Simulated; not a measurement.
# K2Se: strain energy, fitted

K2Se, Fm-3m, a = 7.610 Å. The program: PBEsol, PAW, 420 eV, Γ-centred 6×6×4 mesh on 6 atoms, Gaussian smearing 0.02 eV; no spin polarisation. Series: equal strain along all axes, cell held, atoms fixed by symmetry; x is the strain in per cent. y is the free energy over the unstrained cell, V0 = 36.721 Å³/atom.

| x (%) | y (meV/atom) |
| --- | --- |
| -3.0 | ? |
| -2.0 | 7.84 |
| -1.0 | 1.93 |
| 0.0 | 0.00 |
| 1.0 | 1.67 |
| 2.0 | 6.59 |
| 3.0 | 14.43 |

Problem. Fit y = c2 x² + c3 x³ to the other rows, turn c2 into a modulus, and predict the missing energy.

Solution. Least squares on the rows shown. y = 1.8132 x² − 0.071319 x³. In eV per unit strain² c2 is 18.13; the stiffness is B for this strain (E = 9/2 B V0 ε², shape held): 2 × 18.13 × 160.2 / (9 × 36.721) = 17.6 GPa. The unstrained cell keeps some stress along the strain, worth a slope of -0.07 meV/atom per %, which the form leaves out. At x = -3.0 the fit asked for gives 18.24 meV/atom. The run gave 18.18 meV/atom, so the fit is 0.06 meV/atom too high, within twice the rms miss on the fitted rows (0.06 meV/atom).

Timing: 14 of the runs behind this (inputs of 6 atoms) needed 15 to 82 s of wall time each (median 35 s), on one thread (processor not recorded). Launch command: `dft run input.yaml --threads 1 --pin off --max-ram 1331MiB --backend cpu --events-out ev --progress --plain --runs-dir out`. The program was a development build.
